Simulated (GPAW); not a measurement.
Write an ASE script for GPAW 26.7.0 that does the following.

* Task: relaxation of cell and atoms
* Functional: r2SCAN
* Dispersion: D4
* Potentials or basis: GPAW PAW data sets (gpaw-data 1.2.1)
* Cutoff: 800 eV
* Basis: pw
* k mesh: 6 × 6 × 3
* Occupations: fermi-dirac, width 0.05 eV
* Spin: no spin polarisation
* Maxiter: 150
* Optimizer: BFGS
* Fmax: 0.05 eV/Å
* Max steps: 60

The structure of La lies in La.cif:

```cif
data_La
_cell_length_a 3.75000000
_cell_length_b 3.75000000
_cell_length_c 6.07000000
_cell_angle_alpha 90.00000000
_cell_angle_beta 90.00000000
_cell_angle_gamma 120.00000000
_space_group_name_H-M_alt 'P1'
_space_group_name_Hall 'P 1'
_space_group_IT_number 1
loop_
_space_group_symop_operation_xyz
'x,y,z'
loop_
_atom_site_label
_atom_site_type_symbol
_atom_site_symmetry_multiplicity
_atom_site_Wyckoff_symbol
_atom_site_fract_x
_atom_site_fract_y
_atom_site_fract_z
_atom_site_occupancy
La1 La 1 a 0.6666666667 0.3333333333 0.7500000000 1
La2 La 1 a 0.3333333333 0.6666666667 0.2500000000 1
```

This isn't the form of La at room conditions, which is double hcp.

These files were run (other wordings do the same):

run.py

```python
from ase.calculators.mixing import SumCalculator
from ase.filters import FrechetCellFilter
from ase.io import read, write
from ase.optimize import BFGS
from dftd4.ase import DFTD4
from gpaw import GPAW, PW

atoms = read('La.cif')

calc = GPAW(mode=PW(800),
            xc='MGGA_X_R2SCAN+MGGA_C_R2SCAN',
            kpts={'size': (6, 6, 3), 'gamma': True},
            occupations={'name': 'fermi-dirac', 'width': 0.05},
            nbands=28,
            convergence={'density': 1e-05, 'energy': 1e-05},
            maxiter=150,
            txt='gpaw.txt')
atoms.calc = SumCalculator([calc, DFTD4(method='r2scan')])
opt = BFGS(FrechetCellFilter(atoms), trajectory='relax.traj', logfile='-')
done = opt.run(fmax=0.05, steps=60)
calc.write('gs.gpw')
write('result.traj', atoms)
print('Converged:', done)
print('Cell:', atoms.cell.cellpar().round(4))
print('Volume:', round(atoms.get_volume(), 4))
print(atoms.get_scaled_positions().round(5))
```

Potentials or basis: GPAW PAW data sets (gpaw-data 1.2.1), pw.

Command:

```bash
$ OMP_NUM_THREADS=1 python run.py
```

Results of the run:

- Relaxed volume: 37.55 Å³/atom
- Relaxed cell: a = 3.829 Å, b = 3.829 Å, c = 5.916 Å, α = 90.00°, β = 90.00°, γ = 120.00°
- Space group after relaxing (to 0.05 Å): P6_3/mmc (No. 194)
- Energy gained by relaxing: 6.8 meV/atom
- Ionic steps: 6
- Pressure after relaxing: -0.1 GPa
- Band gap on the k mesh: none (metal or under the smearing width)
- Dispersion energy per atom: -0.085 eV

Caveat: one-centre terms of the f shell are cut off; the real-space grid changes only in steps as the cell moves; the PAW data sets were made with another functional, which shifts forces and pressure a little; pairwise dispersion overbinds metals, which lowers pressure and volume.

It took 4.4 min on 1 thread of AMD EPYC 9R45 96-Core Processor (Zen 5), on a shared host, peak memory 4.8 GiB.
